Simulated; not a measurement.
**TaRu: properties at the relaxed cell**

An exercise on one series of results from a longer session: the logs are not shown, and one member is left open.

Program: an electronic-structure code. Level of theory: DFT PBE, scalar-relativistic, plane waves, PAW. These are calculated values, not measurements.

1 further run of the same task is left out (set aside as unsound or not needed).

## Starting point

It takes space group Pm-3m (No. 221, cubic). The conventional cell has a = 3.174 Å, b = 3.174 Å, c = 3.174 Å, α = 90.00°, β = 90.00°, γ = 90.00°. Ta (site symmetry m-3m) is surrounded by 8 Ru at 2.75 Å. Ru (site symmetry m-3m) has 8 Ta at 2.75 Å as nearest neighbours.

Coordinates:

```cif
data_structure
_symmetry_space_group_name_H-M 'Pm-3m'
_symmetry_Int_Tables_number 221
_cell_length_a 3.1737
_cell_length_b 3.1737
_cell_length_c 3.1737
_cell_angle_alpha 90.000
_cell_angle_beta 90.000
_cell_angle_gamma 90.000
_cell_volume 31.97
loop_
_atom_site_label
_atom_site_type_symbol
_atom_site_symmetry_multiplicity
_atom_site_Wyckoff_symbol
_atom_site_fract_x
_atom_site_fract_y
_atom_site_fract_z
_atom_site_occupancy
Ta1 Ta 1 b 0.50000 0.50000 0.50000 1
Ru1 Ru 1 a 0.00000 0.00000 0.00000 1
```

This cell was relaxed beforehand with the same method: volume 15.98 Å³/atom, gap on the mesh none (metal).

Set-up of the first run:

File input.yaml:

```yaml
crystal:
  lattice:
    - [3.1736664287, 0.0, 0.0]
    - [0.0, 3.1736664287, 0.0]
    - [0.0, 0.0, 3.1736664287]
  atoms:
    - { symbol: Ta, position: [0.5, 0.5, 0.5] }
    - { symbol: Ru, position: [0.0, 0.0, 0.0] }
basis:
  ecutwfc: 420
kpoints:
  mp_grid: { grid: [14, 14, 14] }
  band_path:
    path:
      - [[0.0, 0.0, 0.0], [0.0, 0.5, 0.0], [0.5, 0.5, 0.0], [0.0, 0.0, 0.0], [0.5, 0.5, 0.5], [0.0, 0.5, 0.0]]
      - [[0.5, 0.5, 0.5], [0.5, 0.5, 0.0]]
    npoints: 14
hamiltonian:
  xc: pbe
scf:
  occupations: { method: gaussian, width: 0.1 }
output:
  forces: true
  stress: true
  eigenvalues: true
  populations: true
  dos: { projected: true, de: 0.02, nscf_kmesh: { grid: [21, 21, 21] } }
  bader: true
```

Among the steps run: Bands, states and charges; The cell as listed, for comparison; Point at V/V0 = 0.97; The cell scaled to 1.03 of its volume; The cell scaled to 0.94 of its volume; Point at V/V0 = 1.06; Volume × 0.91; The cell scaled to 1.10 of its volume; Volume × 0.88.

One table of the session follows, with a row left open; its other results are not shown here.

It belongs to the step «Energy against volume». 

```
volume (Å³/atom)  energy above the lowest point (meV/atom)  pressure (GPa)
          14.065                                     224.1           41.96
          14.544                                         ?               ?
          15.024                                      50.0           17.68
          15.503                                      11.8            8.15
          15.983                                       0.0            0.00
          16.462                                      10.8           -6.95
          16.942                                      40.9          -12.87
          17.581                                     106.1          -19.41
```

Estimate the missing values for volume (Å³/atom) = 14.544.

Worked estimate for «energy above the lowest point (meV/atom)». A straight line through the neighbours (14.065, 224.1) and (15.024, 50.0) gives 224.1 + (50.0 − 224.1) × (14.544 − 14.065) / (15.024 − 14.065) = 137.1; a parabola fitted to 3 rows on both sides gives 120.9.

The run gave: energy above the lowest point (meV/atom): 119.0; pressure (GPa): 28.83. In «energy above the lowest point (meV/atom)» the line misses by +18.1 and the parabola by +1.9.

Wall-clock times with 2 atoms in the input, where recorded: PBE single point (9 runs), 2.2 to 29 s each; PBE cell relaxation, 11 s. They ran on one thread of Arm Neoverse V1 or Intel Xeon 6975P-C (Granite Rapids), where recorded. Launch command of the longest: `dft run input.yaml --threads 1 --pin off --max-ram 2560MiB --backend cpu --events-out ev --progress --plain --runs-dir out`. Each time covers all that its run computed. Some hosts were shared, and the program was a development build.
